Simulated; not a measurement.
# Nb3Si (Pm-3m): further runs

Aim: see how the results for Nb3Si move with the level of theory and the settings. Levels: r2SCAN0, r2SCANh, r2SCAN50. Tasks: single point.

Everything below comes from runs of the program. Logs are shortened: lines on timing, memory, paths and dates and some standing lists are left out, and cuts for length are marked.

## (1) Starting point

The structure is cubic, space group Pm-3m (No. 221). The conventional cell has a = 4.220 Å, b = 4.220 Å, c = 4.220 Å, α = 90.00°, β = 90.00°, γ = 90.00°. Nb (site symmetry 4/mmm) is surrounded by 8 Nb at 2.98 Å and 4 Si at 2.98 Å. Si (site symmetry m-3m) is surrounded by 12 Nb at 2.98 Å.

## (2) Single point, r2SCAN0

input

```
crystal:
  lattice:
    - [4.22, 0.0, 0.0]
    - [0.0, 4.22, 0.0]
    - [0.0, 0.0, 4.22]
  atoms:
    - { symbol: Nb, position: [0.5, 0.5, 0.0] }
    - { symbol: Nb, position: [0.5, 0.0, 0.5] }
    - { symbol: Nb, position: [0.0, 0.5, 0.5] }
    - { symbol: Si, position: [0.0, 0.0, 0.0] }
hamiltonian:
  xc: r2scan0
  pseudopotentials: { kind: paw }
kpoints:
  mp_grid: { grid: [3, 3, 3] }
scf:
  occupations: { method: fermi_dirac, width: 0.05 }
output:
  forces: true
  stress: true
  eigenvalues: true
```

Potentials or basis: built-in PAW.

Standard output:

```text
Warning: output.stress: scf.convergence.dr2_threshold = 1e-7 eV (the SCF's general default) is looser than the 4e-10 eV advised for a printed stress (1e-10 eV for each atom of the cell: 4). What an SCF threshold leaves in a stress goes as its square root, and in the free energy as the threshold itself, and one threshold admits the most on a small cell: of the crystals measured, under no hybrid functional and no lock of the moments, on runs that ended without the residual-converged pass, on stresses that held no estimate of that error, the worst erred by over 100 MPa in a component at 1e-7 eV an atom and by under 5 at 1e-10. Set scf.convergence.dr2_threshold to 4e-10 eV or tighter. The threshold is an SCF's pass mark: one that does not reach it within its budget of iterations ends unconverged, or closes short of it on a stop that the run arms, and scf.convergence.dr2_threshold's page says what that costs each kind of run
Warning: output.stress: scf.exx.energy_threshold = 1e-6 eV is looser than the 4e-8 eV advised for a stress under a hybrid functional (1e-8 eV for each atom of the cell: 4). Every SCF of the exchange loop can meet its threshold on dr2 while the loop round them stops early: no threshold on dr2 bounds what that leaves in the stress. Set scf.exx.energy_threshold to 4e-8 eV or tighter. The threshold is the loop's pass mark: a loop that does not reach it within its budget of cycles ends unconverged, and scf.exx.energy_threshold's page has the law
GPUs: using 1 of 1 available (devices: 1).
Engine: dft, x86_64-unknown-linux-gnu
Pseudopotentials: kind: paw
Pseudopotential: Nb, paw, valence charge 13, recommended cutoff 500 eV (meta_gga), Nb.paw
Pseudopotential: Si, paw, valence charge 4, recommended cutoff 500 eV (meta_gga), Si.paw
Functional definition: r2SCAN0
  parameter a = 0.25
  parameter k0 = 0.174
  parameter k1 = 0.065
  parameter a1 = 4.9479
  exchange = (1 - a)*r2scan_x(k0 = k0, k1 = k1, a1 = a1) + a*exact_x
  correlation = r2scan_c
device memory: the entry about to start is reckoned to put 1.3 GiB on a device that reports 37.1 GiB free (of which the cap on the GPU budget leaves the run 18.0 GiB)
GPU FFT provider: cuFFT
GPU libraries: cuBLAS 13.8.2, cuFFT 12.4.0, cuSOLVER 12.3.4
Crystal: 4 atoms, lattice volume = 75.151 Å³
Basis set: ecut = 500 eV, 1935 PW (Γ), exchange–correlation on 128×128×128 points (64 copies of the dense FFT grid, shifted against one another)
Bands: 26, of which v1, the nominal top of the filled ones, is band 22 counted from 1 (21 counted from 0)
Symmetry: 48 space group operations
Space group: Pm-3m (ITA 221), of the structure as read, at distance tolerance 4.2e-5 Å
k-points: 4 of 27
Non-local potential: Nb, projectors of the file, l = 0: 3, l = 1: 2, l = 2: 2, l = 3: 1
Non-local potential: Si, projectors of the file, l = 0: 2, l = 1: 2, l = 2: 2
PAW form: soft (Blöchl's): semilocal exchange-correlation on the pseudo side does not see the compensation charge
PAW frozen core: Nb, regenerated for the run's functional, and the local potential with it (the file was generated under x = pbe(κ = 0.804, μ = 0.2195149727645171), c = pbe(β = 0.06672455060314922))
PAW frozen core: Si, regenerated for the run's functional, and the local potential with it (the file was generated under x = pbe(κ = 0.804, μ = 0.2195149727645171), c = pbe(β = 0.06672455060314922))
PAW one-centre angular grid: Nb, 590 points (default); XC on 160 Gauss nodes
PAW one-centre angular grid: Si, 302 points (default); XC on 160 Gauss nodes
Initial density: superposition of atomic densities (neutral atoms: chi_scale 0, normalization atom), corrected by the library's trained network
Initial wavefunctions: pseudopotential atomic-orbital guess
GPU buffer pool allocated for 32768 grid points (all kernels)
GPU transforms: local potential and band sums: pruned to the plane-wave sphere, on 32×32×32
Functional: x = r2scan, c = r2scan; τ floored in thin density (d = 2e-4 eV/Å³), warm-up for x = 0.75 r2scan + 0.25 exact, c = r2scan; τ floored in thin density (d = 2e-4 eV/Å³)
SCF iter   1: F=—  HF=-14330.811413 eV  |F-HF|=—  |Δ(HF+E_count)|=         —  Δρ=1.01e-2  dr2=5.98e-2  dr2_τ=5.08e-2  ethr=1.77e-3  ⟨swp⟩=5.5  Hψ=421  notcnv=0
preconditioner: auto → none  [insulator: Δε(μ)=0.653 eV  Ē_g=4.426 eV  σ=0.050 eV  W_gap=0.77  n_scr=18 (ndim 8)  ℏωp=18.7 eV  f_vac=0.000  D(μ)=1.76/eV (n_scr^D=6)]
SCF iter   2: F=—  HF=-14330.820594 eV  |F-HF|=—  |Δ(HF+E_count)|=   9.18e-3  Δρ=4.47e-3  dr2=1.06e-2  dr2_τ=2.96e-3  ethr=1.39e-4  ⟨swp⟩=4.0  Hψ=289  notcnv=0
SCF iter   3: F=—  HF=-14330.820302 eV  |F-HF|=—  |Δ(HF+E_count)|=   2.93e-4  Δρ=2.50e-3  dr2=1.79e-3  dr2_τ=1.34e-4  ethr=2.47e-5  ⟨swp⟩=4.0  Hψ=247  notcnv=0
SCF iter   4: F=—  HF=-14330.821020 eV  |F-HF|=—  |Δ(HF+E_count)|=   7.18e-4  Δρ=1.20e-3  dr2=4.39e-4  dr2_τ=2.43e-5  ethr=4.16e-6  ⟨swp⟩=3.2  Hψ=205  notcnv=0
iter 5 solved again at ethr=3.83e-8 eV; its pass at ethr=1.02e-6 eV (dr2=1.65e-5 eV) is discarded
SCF iter   5: F=—  HF=-14330.821213 eV  |F-HF|=—  |Δ(HF+E_count)|=   1.93e-4  Δρ=2.47e-4  dr2=1.55e-5  dr2_τ=1.34e-6  ethr=3.83e-8  ⟨swp⟩=4.2  Hψ=462  notcnv=0
SCF iter   6: F=—  HF=-14330.821223 eV  |F-HF|=—  |Δ(HF+E_count)|=   1.05e-5  Δρ=3.25e-5  dr2=2.78e-7  dr2_τ=2.30e-8  ethr=3.60e-8  ⟨swp⟩=3.0  Hψ=228  notcnv=0
SCF iter   7: F=—  HF=-14330.821224 eV  |F-HF|=—  |Δ(HF+E_count)|=   3.93e-7  Δρ=5.34e-6  dr2=7.55e-9  dr2_τ=3.51e-9  ethr=6.47e-10  ⟨swp⟩=4.8  Hψ=279  notcnv=0
SCF iter   8: F=-14330.821224 eV  HF=-14330.821224 eV  |F-HF|=3.64e-11  |Δ(HF+E_count)|=   7.00e-9  Δρ=7.21e-7  dr2=2.64e-10  dr2_τ=3.02e-11  ethr=1.76e-11  ⟨swp⟩=4.0  Hψ=254  notcnv=0
SCF 1 converged in 8 iterations: F = -14330.821224 eV  dr2 = 2.64e-10
device memory: the entry about to start is reckoned to put 1.8 GiB on a device that reports 37.3 GiB free (of which the cap on the GPU budget leaves the run 18.0 GiB)
GPU FFT provider: cuFFT
GPU libraries: cuBLAS 13.8.2, cuFFT 12.4.0, cuSOLVER 12.3.4
Initial density: handed on by an earlier stage of this run
Initial wavefunctions: those handed on with the density
GPU buffer pool allocated for 32768 grid points (all kernels)
GPU transforms: local potential and band sums: pruned to the plane-wave sphere, on 32×32×32
Functional: x = 0.75 r2scan + 0.25 exact, c = r2scan; τ floored in thin density (d = 2e-4 eV/Å³)
Exchange kernel: α = 0.2500, full range, Wigner–Seitz truncation, v(0) = 5493.0087 eV·Å³, q-mesh 3×3×3, nearest image of the exchange supercell L = 12.66 Å, pair-density grid 20×20×20, without the augmentation charges, whose exchange is taken in its separable form by FFT convolution over the k-point mesh (sized by the pseudopotential files, 32×32×32 at the most), smooth part of the exact exchange by density-matrix convolution in up to 1.04 GiB of GPU memory as planned if the GPU has room (build and FFT work areas not counted)
Frozen-core exchange: fock
iter 1 solved again at ethr=1.02e-4 eV; its pass at ethr=1.00e-1 eV (dr2=4.39e-2 eV) is discarded
SCF iter   1: F=—  HF=-14327.668058 eV  |F-HF|=—  |Δ(HF+E_count)|=         —  Δρ=7.83e-3  dr2=6.48e-2  dr2_τ=4.15e-3  ethr=1.02e-4  ⟨swp⟩=4.8  Hψ=492  notcnv=0
preconditioner: auto → none  [insulator: Δε(μ)=1.184 eV  Ē_g=5.934 eV  σ=0.050 eV  W_gap=0.75  n_scr=18 (ndim 8)  ℏωp=18.7 eV  f_vac=0.000  D(μ)=1.67/eV (n_scr^D=6)]
SCF iter   2: F=—  HF=-14327.644439 eV  |F-HF|=—  |Δ(HF+E_count)|=   2.36e-2  Δρ=2.25e-3  dr2=8.48e-3  dr2_τ=2.15e-3  ethr=1.02e-4  ⟨swp⟩=3.0  Hψ=300  notcnv=0
SCF iter   3: F=—  HF=-14327.643368 eV  |F-HF|=—  |Δ(HF+E_count)|=   1.07e-3  Δρ=9.64e-4  dr2=4.99e-3  dr2_τ=2.83e-5  ethr=8.47e-6  ⟨swp⟩=3.8  Hψ=223  notcnv=0
SCF iter   4: F=—  HF=-14327.643301 eV  |F-HF|=—  |Δ(HF+E_count)|=   6.73e-5  Δρ=3.19e-4  dr2=4.62e-3  dr2_τ=3.77e-6  ethr=8.48e-7  ⟨swp⟩=3.0  Hψ=225  notcnv=0
SCF iter   5: F=—  HF=-14327.672530 eV  |F-HF|=—  |Δ(HF+E_count)|=   2.92e-2  Δρ=1.45e-3  dr2=2.05e-3  dr2_τ=6.53e-5  ethr=6.42e-8  ⟨swp⟩=6.2  Hψ=452  notcnv=0
SCF iter   6: F=—  HF=-14327.671970 eV  |F-HF|=—  |Δ(HF+E_count)|=   5.59e-4  Δρ=1.06e-4  dr2=3.97e-4  dr2_τ=7.92e-7  ethr=6.42e-8  ⟨swp⟩=4.2  Hψ=375  notcnv=0
SCF iter   7: F=—  HF=-14327.675025 eV  |F-HF|=—  |Δ(HF+E_count)|=   3.05e-3  Δρ=5.89e-4  dr2=2.01e-4  dr2_τ=1.09e-5  ethr=5.87e-9  ⟨swp⟩=6.2  Hψ=455  notcnv=0
SCF iter   8: F=-14327.674971 eV  HF=-14327.674971 eV  |F-HF|=5.87e-9  |Δ(HF+E_count)|=   5.40e-5  Δρ=2.71e-5  dr2=3.26e-6  dr2_τ=2.09e-8  ethr=5.87e-9  ⟨swp⟩=5.0  Hψ=384  notcnv=0
SCF 2 stopped early in 8 iterations: F = -14327.674971 eV  dr2 = 3.26e-6
hybrid outer 1: dexx = +4.464e-2 eV, tail = 3.50e-5 eV
GPU FFT provider: cuFFT
GPU libraries: cuBLAS 13.8.2, cuFFT 12.4.0, cuSOLVER 12.3.4
GPU buffer pool allocated for 32768 grid points (all kernels)
GPU transforms: local potential and band sums: pruned to the plane-wave sphere, on 32×32×32
Exchange kernel: α = 0.2500, full range, Wigner–Seitz truncation, v(0) = 5493.0087 eV·Å³, q-mesh 3×3×3, nearest image of the exchange supercell L = 12.66 Å, pair-density grid 20×20×20, without the augmentation charges, whose exchange is taken in its separable form by FFT convolution over the k-point mesh (sized by the pseudopotential files, 32×32×32 at the most), smooth part of the exact exchange by density-matrix convolution in up to 1.04 GiB of GPU memory as planned if the GPU has room (build and FFT work areas not counted)
Frozen-core exchange: fock
SCF iter   1: F=—  HF=-14327.674834 eV  |F-HF|=—  |Δ(HF+E_count)|=         —  Δρ=5.53e-5  dr2=4.35e-6  dr2_τ=3.88e-7  ethr=4.07e-7  ⟨swp⟩=4.8  Hψ=300  notcnv=0
preconditioner: auto → none  [insulator: Δε(μ)=1.169 eV  Ē_g=5.905 eV  σ=0.050 eV  W_gap=0.75  n_scr=18 (ndim 8)  ℏωp=18.7 eV  f_vac=0.000  D(μ)=1.67/eV (n_scr^D=6)]
SCF iter   2: F=—  HF=-14327.674834 eV  |F-HF|=—  |Δ(HF+E_count)|=   1.04e-7  Δρ=2.49e-5  dr2=3.32e-6  dr2_τ=6.28e-8  ethr=2.59e-9  ⟨swp⟩=3.2  Hψ=231  notcnv=0
SCF iter   3: F=—  HF=-14327.674834 eV  |F-HF|=—  |Δ(HF+E_count)|=   7.13e-8  Δρ=1.59e-6  dr2=3.23e-6  dr2_τ=2.69e-10  ethr=2.05e-10  ⟨swp⟩=3.0  Hψ=213  notcnv=0
SCF iter   4: F=—  HF=-14327.674875 eV  |F-HF|=—  |Δ(HF+E_count)|=   4.07e-5  Δρ=2.44e-5  dr2=4.25e-7  dr2_τ=1.72e-8  ethr=3.57e-12  ⟨swp⟩=6.5  Hψ=483  notcnv=0
SCF iter   5: F=—  HF=-14327.674875 eV  |F-HF|=—  |Δ(HF+E_count)|=   3.49e-8  Δρ=2.12e-6  dr2=2.36e-7  dr2_τ=2.48e-10  ethr=3.57e-12  ⟨swp⟩=4.8  Hψ=342  notcnv=0
SCF iter   6: F=—  HF=-14327.674878 eV  |F-HF|=—  |Δ(HF+E_count)|=   3.31e-6  Δρ=1.55e-5  dr2=9.17e-8  dr2_τ=7.14e-9  ethr=2.78e-12  ⟨swp⟩=6.0  Hψ=452  notcnv=0
SCF iter   7: F=-14327.674878 eV  HF=-14327.674878 eV  |F-HF|=2.36e-11  |Δ(HF+E_count)|=   1.86e-8  Δρ=4.00e-7  dr2=7.17e-9  dr2_τ=2.28e-11  ethr=2.78e-12  ⟨swp⟩=4.8  Hψ=333  notcnv=0
SCF 3 converged in 7 iterations: F = -14327.674878 eV  dr2 = 7.17e-9
  Residual-converged pass: ⟨swp⟩=2.0  Hψ=171  notcnv=0  max |occ|·‖R‖ = 2.4e-6 eV (tolerance 2.4e-6 eV)  dr2=7.17e-9  dr2_τ=2.36e-11  dr2_onsite=2.14e-12  max |Δocc| = 3.3e-19
hybrid outer 2: dexx = +2.227e-5 eV, tail = 3.65e-8 eV, Δε = 1.43e-3 eV (about 3.51e-5 eV left of the loop's levels)
hybrid SCF converged: 2 outer / 15 inner (+8 warm-up), last move |dexx| = 2.23e-5 eV, tail = 3.65e-8 eV
Stability not checked: this state was not tested for a lower state beside it, because the functional holds exact exchange (a hybrid, or Hartree-Fock), whose exchange loop this test does not read (fock_operator; see scf.lower_state_search)
Free energy (F): -14327.674879 eV
Frozen-core exchange: fock
Harris-Foulkes:  -14327.674879 eV  (|F-HF|=2.36e-11)
Internal energy: -14327.662375 eV  (E = F + TS)
E sigma→0 (E₀):  -14327.668627 eV
Entropy (-TS):   -0.012504 eV (-3.126 meV/atom)
Fermi energy:    14.461389 eV
--- Per-component energies (eV) ---
  E_band       = -417.695147
  E_kinetic    = 1207.449110
  E_local      = -2545.942833  (includes V_loc(G=0)·N_el)
  E_nonlocal   = 375.449467
  E_hartree    = 827.396912
  E_xc         = -431.827811
  E_vxc        = -574.238416  (∫ρ·V_xc dr)
  E_exx        = -130.552235  (= α·E_x^exact, valence–valence)
  E_paw        = -9778.384850  (= ΣΔE_a)
  E_vpaw       = -304.930606  (= ΣTr[D̂ρ^β])
  E_aug_tail   = 0.000017  (compensation charges beyond the density's cutoff)
  E_vtau       = 30.828286  (kinetic-family band-sum trace: ∫τ·v_τ [+ j·A + Jᵃ·Aᵃ] dr)
  E_ewald      = -3849.568009
  E_core_change = -1.682144  (= ΣΔE_core)
  E_smearing   = -0.012504  (= −TS)
  E_closure    = -0.000000  (closes the sum)
  Σ components = -14327.674879   (vs F -14327.674879, Δ=0.00e0)
--- Forces (eV/Å), atoms counted from 1 ---
  atom   1  Nb     0.00000000     0.00000000    -0.00000000
  atom   2  Nb     0.00000000    -0.00000000    -0.00000000
  atom   3  Nb     0.00000000     0.00000000    -0.00000000
  atom   4  Si     0.00000000     0.00000000     0.00000000
  max |Σ_I F_I| component: 8.36e-29 eV/Å
--- Stress (GPa, compression-positive) ---
      -20.004607       0.000000       0.000000
       -0.000000     -20.004607       0.000000
        0.000000       0.000000     -20.004607
  P = ⅓ Tr σ = -20.0046 GPa (-200.046 kbar)
--- Band table (eV) ---
  k-point 0: bands = ["-45.7092", "-45.4770", "-45.4770", "-20.2043", "-20.2043", "-20.2043", "-19.6575", "-19.6575", "-19.6575", "-19.2319", "-19.2319", "-19.2319", "3.5187", "9.1700", "10.8930", "10.8930", "11.1435", "11.1435", "11.1435", "13.6052", "13.6052", "13.6052", "17.1803", "17.1803", "17.1803", "19.4958"]
  k-point 1: bands = ["-45.6604", "-45.5257", "-45.4761", "-20.0785", "-20.0785", "-20.0123", "-19.7175", "-19.7175", "-19.6840", "-19.4829", "-19.3083", "-19.3083", "4.5033", "8.7825", "10.4668", "11.1465", "11.1465", "11.6224", "12.2440", "13.6794", "13.6794", "14.4065", "16.1467", "17.6081", "17.6081", "17.8265"]
  k-point 2: bands = ["-45.6194", "-45.5340", "-45.5071", "-20.1594", "-19.9701", "-19.9440", "-19.8417", "-19.7316", "-19.6730", "-19.4613", "-19.4395", "-19.2286", "5.1586", "9.2826", "9.7491", "10.8434", "11.5553", "12.3454", "12.5823", "13.1383", "13.4314", "15.5762", "15.9484", "16.8889", "17.5858", "17.8296"]
  k-point 3: bands = ["-45.5920", "-45.5331", "-45.5331", "-20.3046", "-20.0829", "-20.0829", "-20.0478", "-19.5128", "-19.5128", "-19.4279", "-19.2489", "-19.2489", "5.2398", "9.2109", "10.6466", "10.6466", "11.9375", "12.1258", "12.1258", "13.7244", "13.8888", "13.8888", "15.9041", "17.4818", "17.5639", "17.5639"]
```

Run time: 14 s. Hardware: 1 × NVIDIA H100 80GB HBM3 with 2 threads of AMD EPYC 7R13 (Zen 3), shared host; peak memory 1.6 GiB.

What came out:

```
Free energy            : -14327.6749 eV
Pressure               : -20.0 GPa
Band gap on the k mesh : none (metal or under the smearing width)
```

Levels at points of the mesh, in eV from the Fermi level:
```csv
k point,band 20,band 21,band 22,band 23,band 24,band 25
"(0.00, 0.00, 0.00)",-0.86,-0.86,-0.86,2.72,2.72,2.72
```

Caveat: the k mesh is coarse (spacing up to 0.50 Å⁻¹), so the values aren't converged, least of all with exact exchange; so large a pressure means that the cell lies far from this level's equilibrium, or that cutoff or potentials fall short; the PAW data sets come from PBE, with cores solved anew for the run's functional, which leaves a small shift of forces and pressure; the thresholds are loose for stress.

## (3) Single point, r2SCANh

Edit input of step 2 so:

```diff
@@ -11,3 +11,3 @@
 hamiltonian:
-  xc: r2scan0
+  xc: r2scanh
   pseudopotentials: { kind: paw }
```

Potentials or basis: built-in PAW.

It took 13 s on 1 × NVIDIA H100 80GB HBM3 with 2 threads of AMD EPYC 7R13 (Zen 3), shared host; peak memory 1.6 GiB.

Results (log left out):

* Free energy: -14329.5238 eV
* Pressure: -18.5 GPa
* Band gap on the k mesh: none (metal or under the smearing width)

Levels at points of the mesh, in eV from the Fermi level:
```tsv
k point	band 20	band 21	band 22	band 23	band 24	band 25
(0.00, 0.00, 0.00)	-0.60	-0.60	-0.60	2.08	2.08	2.08
```

Caveat: the k mesh is coarse (spacing up to 0.50 Å⁻¹), so the values aren't converged, least of all with exact exchange; so large a pressure means that the cell lies far from this level's equilibrium, or that cutoff or potentials fall short; the PAW data sets come from PBE, with cores solved anew for the run's functional, which leaves a small shift of forces and pressure; the thresholds are loose for stress.

## (4) Single point, r2SCAN50

Edit input of step 3 so:

```diff
@@ -11,3 +11,3 @@
 hamiltonian:
-  xc: r2scanh
+  xc: r2scan50
   pseudopotentials: { kind: paw }
```

Potentials or basis: built-in PAW.

Standard output:

```text
Warning: output.stress: scf.convergence.dr2_threshold = 1e-7 eV (the SCF's general default) is looser than the 4e-10 eV advised for a printed stress (1e-10 eV for each atom of the cell: 4). What an SCF threshold leaves in a stress goes as its square root, and in the free energy as the threshold itself, and one threshold admits the most on a small cell: of the crystals measured, under no hybrid functional and no lock of the moments, on runs that ended without the residual-converged pass, on stresses that held no estimate of that error, the worst erred by over 100 MPa in a component at 1e-7 eV an atom and by under 5 at 1e-10. Set scf.convergence.dr2_threshold to 4e-10 eV or tighter. The threshold is an SCF's pass mark: one that does not reach it within its budget of iterations ends unconverged, or closes short of it on a stop that the run arms, and scf.convergence.dr2_threshold's page says what that costs each kind of run
Warning: output.stress: scf.exx.energy_threshold = 1e-6 eV is looser than the 4e-8 eV advised for a stress under a hybrid functional (1e-8 eV for each atom of the cell: 4). Every SCF of the exchange loop can meet its threshold on dr2 while the loop round them stops early: no threshold on dr2 bounds what that leaves in the stress. Set scf.exx.energy_threshold to 4e-8 eV or tighter. The threshold is the loop's pass mark: a loop that does not reach it within its budget of cycles ends unconverged, and scf.exx.energy_threshold's page has the law
GPUs: using 1 of 1 available (devices: 1).
[... 148 lines left out ...]
  k-point 1: bands = ["-49.4337", "-49.2865", "-49.2324", "-22.6829", "-22.6829", "-22.6130", "-22.2667", "-22.2667", "-22.2332", "-22.0363", "-21.8332", "-21.8332", "3.0270", "7.5922", "9.5713", "10.2764", "10.2764", "10.6798", "11.5573", "13.0573", "13.0573", "14.2377", "16.9199", "18.2553", "18.2553", "18.7356"]
  k-point 2: bands = ["-49.3889", "-49.2954", "-49.2659", "-22.7754", "-22.5700", "-22.5334", "-22.4149", "-22.2830", "-22.2320", "-21.9856", "-21.9795", "-21.7558", "3.7633", "8.1741", "8.6897", "10.0585", "10.7749", "11.5459", "11.7880", "12.4896", "12.8346", "15.9210", "16.2165", "17.5755", "18.4531", "18.6875"]
  k-point 3: bands = ["-49.3588", "-49.2941", "-49.2941", "-22.9510", "-22.6835", "-22.6835", "-22.6513", "-22.0486", "-22.0486", "-21.9448", "-21.7756", "-21.7756", "3.8862", "8.0874", "9.6651", "9.6651", "11.2748", "11.3248", "11.3248", "12.9562", "13.4164", "13.4164", "16.2744", "18.2602", "18.5462", "18.5462"]
```

It took 20 s on 1 × NVIDIA H100 80GB HBM3 with 2 threads of AMD EPYC 7R13 (Zen 3), shared host; peak memory 1.7 GiB.

What came out:

```yaml
Free_energy: -14324.7989 eV
Pressure: -22.4 GPa
Band_gap_on_the_k_mesh: none (metal or under the smearing width)
```

Caveat: the k mesh is coarse (spacing up to 0.50 Å⁻¹), so the values aren't converged, least of all with exact exchange; so large a pressure means that the cell lies far from this level's equilibrium, or that cutoff or potentials fall short; the PAW data sets come from PBE, with cores solved anew for the run's functional, which leaves a small shift of forces and pressure; the thresholds are loose for stress.

## (5) The runs side by side

```csv
level,gap on the mesh (eV),pressure (GPa)
r2SCAN0,none,-20.0
r2SCANh,none,-18.5
r2SCAN50,none,-22.4
```

Alike in all rows: task single point; potentials or basis built-in PAW; no spin polarisation; cell as given; k mesh 3 × 3 × 3; cutoff (eV) 500; smearing fermi-dirac 0.05 eV; the mesh is coarse, so values aren't converged.

Caveats: all runs use coarse meshes; so large a pressure means that the cell lies far from this level's equilibrium, or that cutoff or potentials fall short; the PAW data sets come from PBE, with cores solved anew for the run's functional, which leaves a small shift of forces and pressure; the thresholds are loose for stress.

Total energies depend on the potentials used, so only differences within one code and one set of settings carry meaning.
